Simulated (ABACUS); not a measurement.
Runs of ABACUS 3.10.1 on YN. Symmetry: Fm-3m, No. 225, cubic system. The conventional cell has a = 4.877 Å, b = 4.877 Å, c = 4.877 Å, α = 90.00°, β = 90.00°, γ = 90.00°. Around Y (site symmetry m-3m) lie 6 N at 2.44 Å. N (site symmetry m-3m) has 6 Y at 2.44 Å as nearest neighbours. 

| task | potentials or basis | cell | gap on the mesh (eV) | pressure (GPa) | V0 of scaled cells (Å³/atom) | B0 (GPa) |
| --- | --- | --- | --- | --- | --- | --- |
| equation of state | PseudoDojo NC SR 0.4.1 PBE standard, TZDP LCAO (the cutoffs set its grid) | as given | - | - | 14.76 | 159 |
| equation of state | PseudoDojo NC SR 0.4.1 PBE standard, DZP LCAO (the cutoffs set its grid) | as given | - | - | 14.80 | 159 |
| single point | PseudoDojo NC SR 0.4.1 PBE standard, DZP LCAO (the cutoffs set its grid) | as given | 0.23 | (b) | - | - |
| single point | PseudoDojo NC SR 0.4.1 PBE standard, TZDP LCAO (the cutoffs set its grid) | as given | (a) | 3.0 | - | - |
| single point | PseudoDojo NC SR 0.4.1 PBE standard, DZP LCAO (the cutoffs set its grid) | atoms moved at random, drawn with an rms of 0.05 Å | 0.33 | 3.6 | - | - |

Alike in all rows: level PBE; no spin polarisation; k mesh 9 × 9 × 9; cutoff (eV) 1361; smearing fermi-dirac 0.05 eV.

Q: Fill in the values left out.

A: (a) 0.24; (b) 3.4.

Caveats: the atomic orbitals were generated for these runs and aren't a published set; the basis of atomic orbitals isn't converged, which shifts pressures, moduli and gaps; an odd mesh through Γ misses points on the zone boundary, where band edges often lie (some runs).

A k mesh can miss the band edges, and the runs leave out spin-orbit coupling on Y.

Wall-clock times with 2 atoms in the input: PBE single point (3 runs), 7.9 to 15 s each; PBE equation of state (2 runs), 56 s to 1.7 min each. They ran on 4 MPI ranks of AMD EPYC 7B13 (Zen 3). Launch command: `OMP_NUM_THREADS=1 mpirun -np 4 abacus > log`. Each time covers all that its run computed. The hosts were shared with other jobs.
